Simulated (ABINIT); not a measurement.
CaC2:

```
CELL_PARAMETERS angstrom
-1.93430 1.93430 3.20211
1.93430 -1.93430 3.20211
1.93430 1.93430 -3.20211
ATOMIC_POSITIONS crystal
Ca 0.00000 0.00000 0.00000
C 0.40211 0.40211 0.00000
C 0.59789 0.59789 0.00000
```

The cell comes from a database or a generator and needn't be the stable form of this composition.

| Quantity | Value |
| --- | --- |
| Program | ABINIT 10.8.3 (patched build) |
| Task | relaxation of cell and atoms |
| Functional | PBEsol |
| Potentials or basis | PseudoDojo NC SR PBEsol v0.4.1 standard |
| Cutoff | 1116 eV |
| k mesh | 8 × 8 × 8 |
| Occupations | fermi-dirac, width 0.05 eV |
| Spin | no spin polarisation |

At the start: pressure -1.1 GPa; volume 15.97 Å³/atom.

Problem. Where does the relaxation end?

Solution. Over 11 steps the energy falls by 4.8 meV/atom and the volume is 15.42 Å³/atom (-3.5 %); space group I4/mmm (No. 139, to 0.05 Å).

Step by step:
```tsv
step	energy change (eV)	largest force (eV/Å)	pressure (GPa)	volume (Å³)
1	0.0000	0.7565	-1.15	47.92
2	-0.0039	0.4503	-2.48	47.75
3	-0.0089	0.0929	-1.62	47.44
4	-0.0137	0.1685	-0.20	46.64
5	-0.0142	0.0594	0.00	46.39
6	-0.0144	0.0163	-0.02	46.33
7	-0.0144	0.0432	-0.04	46.30
8	-0.0145	0.0420	-0.04	46.26
9	-0.0145	0.0160	-0.01	46.26
10	-0.0145	0.0017	0.00	46.26
11	-0.0145	0.0000	0.00	46.26
```

Final structure:
```
Ca C
1.0
    -1.91041    1.91041    3.16908
     1.91041   -1.91041    3.16908
     1.91041    1.91041   -3.16908
Ca C
1 2
Direct
  0.00000 0.00000 0.00000
  0.40046 0.40046 0.00000
  0.59954 0.59954 0.00000
```

Timing: a run of the PBEsol cell relaxation behind this (3 atoms in its input) took 24 min on one thread of Arm Neoverse V1. The command was `abinit run.abi > log 2>&1`. The host was shared with other jobs, which can slow a run.
